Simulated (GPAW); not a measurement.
# GaAs (F-43m) in GPAW: a series of runs, part 2 of 2

GPAW 26.7.0.

## 3. Equation of state, PBE

The input, run.py:

```python
from ase.eos import EquationOfState
from ase.io import Trajectory, read
from ase.units import GPa
from gpaw import GPAW

atoms = read('GaAs.cif')

traj = Trajectory('eos.traj', 'w')
volumes, energies = [], []
for x in [0.94, 0.96, 0.98, 1.0, 1.02, 1.04, 1.06]:
    a = atoms.copy()
    a.set_cell(atoms.cell * x**(1 / 3), scale_atoms=True)
    calc = GPAW(mode='lcao',
                h=0.18,
                basis='dz(dzp)',
                xc='PBE',
                kpts={'size': (8, 8, 8), 'gamma': True},
                occupations={'name': 'fermi-dirac', 'width': 0.05},
                convergence={'density': 1e-05, 'energy': 1e-05},
                maxiter=150,
                txt=f'eos-{x:.2f}.txt')
    a.calc = calc
    energies.append(a.get_potential_energy(force_consistent=True))
    volumes.append(a.get_volume())
    calc.write(f'eos-{x:.2f}.gpw')
    traj.write(a)
    print(f'{x:.2f} {volumes[-1]:10.4f} A^3 {energies[-1]:14.6f} eV', flush=True)

v0, e0, B = EquationOfState(volumes, energies, eos='birchmurnaghan').fit()
print(f'V0 = {v0:.4f} A^3, E0 = {e0:.6f} eV, B0 = {B / GPa:.2f} GPa')
```

The input, GaAs.cif:

```cif
data_GaAs
_cell_length_a 3.99776961
_cell_length_b 3.99776961
_cell_length_c 3.99776961
_cell_angle_alpha 60.00000000
_cell_angle_beta 60.00000000
_cell_angle_gamma 60.00000000
_space_group_name_H-M_alt 'P1'
_space_group_name_Hall 'P 1'
_space_group_IT_number 1
loop_
_space_group_symop_operation_xyz
'x,y,z'
loop_
_atom_site_label
_atom_site_type_symbol
_atom_site_symmetry_multiplicity
_atom_site_Wyckoff_symbol
_atom_site_fract_x
_atom_site_fract_y
_atom_site_fract_z
_atom_site_occupancy
As1 As 1 a 0.7500000000 0.7500000000 0.7500000000 1
Ga1 Ga 1 a 0.0000000000 0.0000000000 0.0000000000 1
```

Potentials or basis: GPAW PAW data sets (gpaw-data 1.2.1), lcao:dz(dzp).

The run is started by

```sh
$ OMP_NUM_THREADS=1 python run.py
```

These settings aren't checked as converged: the numbers below hold their error.

What came out:

* Equilibrium volume: 23.97 Å³/atom (rough: see the caveat)
* Bulk modulus: 97 GPa (rough)

Caveat: the energies scatter about the fit; the fit is doubtful: noisy points or a state that changes with volume; the real-space grid adds noise to forces; the minimum lies near or beyond the end of the volumes run; the basis of atomic orbitals isn't converged, which shifts pressures, moduli and gaps.

## 4. Band structure, RPBE, spin-orbit coupling, no magnetisation

The input, run.py:

```python
import numpy as np
from ase import Atoms
from ase.dft.bandgap import bandgap
from ase.io import write
from ase.units import GPa
from gpaw import GPAW, PW
from gpaw.spinorbit import soc_eigenstates

atoms = Atoms(['As', 'Ga'],
              cell=[[0.0, 2.82685, 2.82685],
                    [2.82685, 0.0, 2.82685],
                    [2.82685, 2.82685, 0.0]],
              scaled_positions=[[0.75, 0.75, 0.75],
                                [0.0, 0.0, 0.0]],
              pbc=True)

calc = GPAW(mode=PW(600),
            xc='RPBE',
            kpts={'size': (8, 8, 8), 'gamma': True},
            occupations={'name': 'fermi-dirac', 'width': 0.05},
            nbands=11,
            convergence={'density': 1e-05, 'energy': 1e-05},
            maxiter=150,
            txt='gpaw.txt')
atoms.calc = calc
energy = atoms.get_potential_energy()
forces = atoms.get_forces()
stress = atoms.get_stress()
calc.write('gs.gpw')
write('result.traj', atoms)
print(f'Energy: {energy:.6f} eV')
print('Forces (eV/A):')
print(forces.round(4))
print('Stress (GPa):', (stress / GPa).round(3))
print('Fermi level:', round(calc.get_fermi_level(), 4), 'eV')
print(f'Gap: {bandgap(calc)[0]:.4f} eV, direct: {bandgap(calc, direct=True)[0]:.4f} eV')

path = atoms.cell.bandpath('GXWKGLUWLK,UX', npoints=100, eps=1e-4)
bs_calc = calc.fixed_density(kpts=path, symmetry='off', nbands=21,
                             convergence={'bands': 'CBM+6.0', 'eigenstates': 1e-6}, txt='bands.txt')
bs = bs_calc.band_structure()
bs.write('bs.json')
print(f'Gap on the path: {bandgap(bs_calc)[0]:.4f} eV')

soc = soc_eigenstates(bs_calc, theta=0, phi=0)
np.savetxt('soc_bands.dat', soc.eigenvalues(), fmt='%.4f')
mesh = soc_eigenstates('gs.gpw', theta=0, phi=0)
np.savetxt('soc_mesh.dat', mesh.eigenvalues(), fmt='%.4f')
print('Fermi level with spin-orbit coupling:', round(mesh.fermi_level, 4), 'eV')
```

Potentials or basis: the program's PAW data sets (release 1.2.1) made for this functional, pw.

The run is started by

```sh
$ OMP_NUM_THREADS=1 python run.py
```

Results (log left out):

- Free energy: -7.5206 eV
- Pressure: 6.3 GPa
- Band gap on the k mesh: 0.59 eV, direct
- Band gap along the path: 0.59 eV, direct

Levels at the corners of the path, in eV from the valence-band top:
```
point  band 6  band 7  band 8  band 9  band 10  band 11
    Γ    0.00    0.00    0.00    0.59     0.59     3.56
    X   -2.82   -2.73   -2.73    1.46     1.46     1.64
    W   -3.58   -3.43   -3.39    4.48     4.67     4.71
    K   -3.91   -2.36   -2.35    1.95     1.95     4.59
    Γ    0.00    0.00    0.00    0.59     0.59     3.56
    L   -1.36   -1.14   -1.14    1.02     1.02     4.54
    U   -3.91   -2.36   -2.35    1.95     1.95     4.59
    W   -3.58   -3.43   -3.39    4.48     4.67     4.71
    L   -1.36   -1.14   -1.14    1.02     1.02     4.54
    K   -3.91   -2.36   -2.35    1.95     1.95     4.59
    U   -3.91   -2.36   -2.35    1.95     1.95     4.59
    X   -2.82   -2.73   -2.73    1.46     1.46     1.64
```

Caveat: spin-orbit coupling was added after a scalar SCF, so levels and gaps hold it while energy, forces, pressure and moments don't; this program's spin-orbit splittings come out too wide for heavy elements.

## 5. Band structure, PBEsol, spin-orbit coupling, no magnetisation

run.py: that of step 4 with these lines changed.

```diff
@@ -5,4 +5,6 @@
 from ase.units import GPa
-from gpaw import GPAW, PW
+from gpaw import GPAW, PW, setup_paths
 from gpaw.spinorbit import soc_eigenstates
+
+setup_paths.insert(0, '.')
 
@@ -17,3 +19,3 @@
 calc = GPAW(mode=PW(600),
-            xc='RPBE',
+            xc='PBEsol',
             kpts={'size': (8, 8, 8), 'gamma': True},
```

Potentials or basis: PAW data sets generated in the run's folder for this functional, pw.

The run is started by

```sh
$ gpaw-setup -f PBEsol As Ga
$ OMP_NUM_THREADS=1 python run.py
```

The run converged. Its results:

```
Free energy             : -9.0515 eV
Pressure                : 1.3 GPa
Band gap on the k mesh  : 0.40 eV, direct
Band gap along the path : 0.40 eV, direct
```

Levels at the corners of the path, in eV from the valence-band top:
| point | band 5 | band 6 | band 7 | band 8 | band 9 | band 10 | band 11 | band 12 |
| --- | --- | --- | --- | --- | --- | --- | --- | --- |
| Γ | 0.00 | 0.00 | 0.00 | 0.00 | 0.40 | 0.40 | 3.49 | 3.49 |
| X | -2.84 | -2.84 | -2.76 | -2.76 | 1.24 | 1.24 | 1.48 | 1.48 |
| W | -3.77 | -3.64 | -3.50 | -3.46 | 4.39 | 4.53 | 4.59 | 4.61 |
| K | -4.05 | -3.99 | -2.38 | -2.38 | 1.77 | 1.77 | 4.46 | 4.52 |
| Γ | 0.00 | 0.00 | 0.00 | 0.00 | 0.40 | 0.40 | 3.49 | 3.49 |
| L | -1.37 | -1.37 | -1.15 | -1.15 | 0.85 | 0.85 | 4.46 | 4.46 |
| U | -4.05 | -3.99 | -2.38 | -2.38 | 1.77 | 1.77 | 4.46 | 4.52 |
| W | -3.77 | -3.64 | -3.50 | -3.46 | 4.39 | 4.53 | 4.59 | 4.61 |
| L | -1.37 | -1.37 | -1.15 | -1.15 | 0.85 | 0.85 | 4.46 | 4.46 |
| K | -4.05 | -3.99 | -2.38 | -2.38 | 1.77 | 1.77 | 4.46 | 4.52 |
| U | -4.05 | -3.99 | -2.38 | -2.38 | 1.77 | 1.77 | 4.46 | 4.52 |
| X | -2.84 | -2.84 | -2.76 | -2.76 | 1.24 | 1.24 | 1.48 | 1.48 |

Caveat: spin-orbit coupling was added after a scalar SCF, so levels and gaps hold it while energy, forces, pressure and moments don't; this program's spin-orbit splittings come out too wide for heavy elements.

## 6. Summary

```tsv
task	level	potentials or basis	spin	k mesh	cutoff (eV)	smearing	response ecut	response k mesh	response bands	kernels	coarser k mesh	gap on the mesh (eV)	pressure (GPa)
dielectric tensor	PBE	GPAW PAW data sets (gpaw-data 1.2.1), pw	off	7 × 7 × 7	450	fermi-dirac 0.001 eV	80 eV	21 × 21 × 21	24	["RPA", "LR0.1", "LR0.3"]	15 × 15 × 15	0.59	-
band structure	RPBE	the program's PAW data sets (release 1.2.1) made for this functional, pw	SOC, no magnetisation	8 × 8 × 8	600	fermi-dirac 0.05 eV	-	-	-	-	-	0.59	6.3
band structure	PBEsol	PAW data sets generated in the run's folder for this functional, pw	SOC, no magnetisation	8 × 8 × 8	600	fermi-dirac 0.05 eV	-	-	-	-	-	0.40	1.3
```

Alike in all rows: cell as given.

Caveats: spin-orbit coupling was added after a scalar SCF, so levels and gaps hold it while energy, forces, pressure and moments don't (some runs); this program's spin-orbit splittings come out too wide for heavy elements (some runs); the dielectric constant isn't converged in the k mesh (some runs); the gap is small at this level, which inflates the dielectric constant (some runs); the long-wavelength limit can be off by a per cent or two (some runs); an odd mesh through Γ misses points on the zone boundary, where band edges often lie (some runs).

Total energies depend on the potentials used, so only differences within one code and one set of settings carry meaning.

## 7. How close it comes

Step 2. The gap isn't set beside the deposited one, since this odd mesh misses points on the zone boundary. A measured high-frequency dielectric constant of GaAs is 10.89 (300 K; a printed reference work, textbook); the calculated 12.56 misses it by +15.3 %.

Step 4. Measured gap of GaAs: 1.418 eV (direct; 300 K; “Evidence of valence band perturbations in GaAsN/GaAs(001): A combined variable-angle spectroscopic ellipsometry and modulated photoreflectance investigation”, 2008, arxiv:0805.2212). This calculation gives 0.59 eV (-0.82 eV). 3 values of this kind are on record (1.412 to 1.51 eV); this one was drawn at random among those near their median, those with a stated uncertainty first. The value is that of RPBE, without temperature or zero-point motion. Semilocal functionals fall short of measured gaps as a rule.

Step 5. Against the measured gap of GaAs, 1.418 eV (direct; 300 K; “Evidence of valence band perturbations in GaAsN/GaAs(001): A combined variable-angle spectroscopic ellipsometry and modulated photoreflectance investigation”, 2008, arxiv:0805.2212), the calculated 0.40 eV is off by -1.02 eV. So large a miss can be the level of theory's own, or it may mean another phase, state or a wrong row. 3 values of this kind are on record (1.412 to 1.51 eV); this one was drawn at random among those near their median, those with a stated uncertainty first. The value is that of PBEsol, without temperature or zero-point motion. Semilocal functionals fall short of measured gaps as a rule.
